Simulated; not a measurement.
GdCu (Pm-3m), the program, DFT, PBE, all-electron LAPW, scalar-relativistic.

Command: `dft run input.yaml --threads 2 --pin off --max-ram 4096MiB --backend cpu --events-out ev --progress --plain --runs-dir out`

```yaml
crystal:
  lattice:
    - [3.502, 0.0, 0.0]
    - [0.0, 3.502, 0.0]
    - [0.0, 0.0, 3.502]
  atoms:
    - { symbol: Gd, position: [0.5, 0.5, 0.5], spin: 7.0 }
    - { symbol: Cu, position: [0.0, 0.0, 0.0] }
magnetization:
  spin_polarized: true
kpoints:
  mp_grid: { grid: [10, 10, 10] }
scf:
  occupations: { method: fermi_dirac, width: 0.05 }
hamiltonian:
  xc: pbe
  pseudopotentials: { kind: all_electron, lapw: { basis_error: 0.001 } }
output:
  forces: true
  stress: true
  eigenvalues: true
  eigenstates:
    nscf_kmesh: { grid: [10, 10, 10] }
    top_band: c36
    magnetocrystalline_anisotropy: {}
```

Problem. How does this run end?

Solution. The input was rejected before any iteration. The one-run force-theorem output is served on PAW, not on LAPW.
```
Error: hamiltonian.pseudopotentials.kind: all_electron, on LAPW, beside a feature not built for it (output.eigenstates.paw_projections: true / output.eigenstates.exchange_field: true / output.eigenstates.exchange_couplings / output.eigenstates.magnetocrystalline_anisotropy; output.eigenstates.magnetocrystalline_anisotropy) — this kind: all_electron run is on LAPW (the input types lapw, or this build lists no dataset of some species for it), which doesn't serve the settings named, or a reason given rules them out; change or remove each, or, where each species has a listed dataset, leave lapw and dirac_shells out and run without spin–orbit coupling, or set another kind (and leave the keys of all_electron out)
```

The run behind this (2 atoms in its input) lasted 0.21 s of wall time on 2 threads of AMD EPYC 7R43 (Zen 3), with a peak memory of 0.077 GiB. The host was shared, and the program was a development build.
